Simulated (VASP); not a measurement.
# Self-consistent run: electronic threshold (eV) in 9 materials

VASP 6.6.1, self-consistent run. Wanted: energy within 2 meV/atom; forces within 0.01 eV/Å.

How a row was found: one setting at a time is tightened, the rest of the input stays as it is, and the loosest value from which all tighter runs agree with the tightest within half of the tolerance is taken.

In 6 of the 9 materials the forces asks for a tighter value than the energy, in 1 it is the other way round, and in 2 both need the same.

| Material | Functional | Energy: electronic threshold (eV) | Forces: electronic threshold (eV) |
|---|---|---|---|
| NaI (I4mm) | r2SCAN | 0.0001 | 0.0001 |
| ZnO (P3m1) | rSCAN | ≤ 0.001 | 0.0001 |
| MgO (I4mm) | r2SCAN+rVV10 | ≤ 0.001 | 0.0001 |
| TlBr (molecule in box) | r2SCAN | 0.0001 | 0.0001 |
| HfSiO₄ (Cm) | revPBE | ≤ 0.001 | 0.0001 |
| PbTe (I4mm) | r2SCAN | 0.0001 | ≤ 0.001 |
| LiH (molecule in box) | r2SCAN | ≤ 0.001 | 1e-5 |
| Hg (P1) | r2SCAN | ≤ 0.001 | 0.0001 |
| BBrCl₂ (molecule in box) | PBE0 | ≤ 0.001 | 1e-6 |

A ≤ means that even the loosest run tried was enough; a > means that the value before the tightest run was still off, so the need isn't settled.

Space groups are those of the cells as run; some cells were distorted on purpose.

Timing: 9 timed runs behind this (inputs of 2 to 36 atoms) took 24 min to 3.1 h of wall time each (median 70 min), on 1 to 8 MPI ranks of various AMD EPYC and Intel Xeon processors. Among them: revPBE relaxation (12 atoms), 62 min on 8 MPI ranks; r2SCAN relaxation (5 runs, 2 to 36 atoms), 24 min to 3.1 h each on 1 to 8 MPI ranks. Each time covers all that its run computed. The hosts were shared, so the times are rough.
